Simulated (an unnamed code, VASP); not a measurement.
# One calculation of H3OF, two programs

```
H O F
1.0
     5.89214    0.00000    0.00000
     0.00000    4.17123    0.00000
     0.00000    0.00000    6.10260
H O F
12 4 4
Direct
  0.80239 0.25000 0.54515
  0.19761 0.75000 0.45485
  0.30239 0.25000 0.95485
  0.69761 0.75000 0.04515
  0.10243 0.54693 0.23753
  0.89757 0.04693 0.76247
  0.60243 0.95307 0.26247
  0.39757 0.45307 0.73753
  0.60243 0.54693 0.26247
  0.39757 0.04693 0.73753
  0.10243 0.95307 0.23753
  0.89757 0.45307 0.76247
  0.58076 0.75000 0.16999
  0.41924 0.25000 0.83001
  0.08076 0.75000 0.33001
  0.91924 0.25000 0.66999
  0.63577 0.25000 0.37590
  0.36423 0.75000 0.62410
  0.13577 0.25000 0.12410
  0.86423 0.75000 0.87590
```

Alike in both runs: task electric field gradients; functional r2SCAN; k mesh 4 × 6 × 4; occupations fermi-dirac, width 0.02 eV; no spin polarisation.

|  | VASP | unnamed code |
| --- | --- | --- |
| version | VASP 6.6.1 | unnamed code |
| potentials or method | VASP PAW PBE potentials, release 64 (H, O, F) | plane-wave PAW, scalar-relativistic |
| plane-wave cutoff (eV) | 520 | 500 |
| valence electrons in the cell | 64 | 64 |

|  | VASP | unnamed code | unnamed code less VASP |
| --- | --- | --- | --- |
| gap on the k mesh at the Fermi level (eV) | 7.62 | 7.64 | +0.023 |
| pressure (GPa) | -0.1 | 0.2 | +0.33 |
| largest component of the traceless stress (GPa) | 0.12 | 0.30 | +0.182 |
| rms of the force components (eV/Å) | 0.008 | 0.032 | +0.0236 |
| Vzz of the field gradient on the site that differs most (V/Å²) | -118.5 | -121.7 | -3.28 |

Atom by atom the forces differ by 0.031 eV/Å (rms over components).

Caveats: the PAW data sets were made with another functional, which shifts forces and pressure a little (VASP). r2SCAN opens gaps a little over a GGA but as a rule still falls short of measured ones. A k mesh can miss the band edges.

How long it took:

- unnamed code: 44 s of wall time on 1 thread of an Intel Xeon Platinum 8259CL (Skylake/Cascade Lake), started by `dft run input.yaml --threads 1 --pin off --max-ram 2560MiB --backend cpu --events-out ev --progress --plain --runs-dir out`.

Each time is that of a single run on a host shared with other jobs, which can slow it. A time includes anything else that the run computed. The unnamed code was a development build.
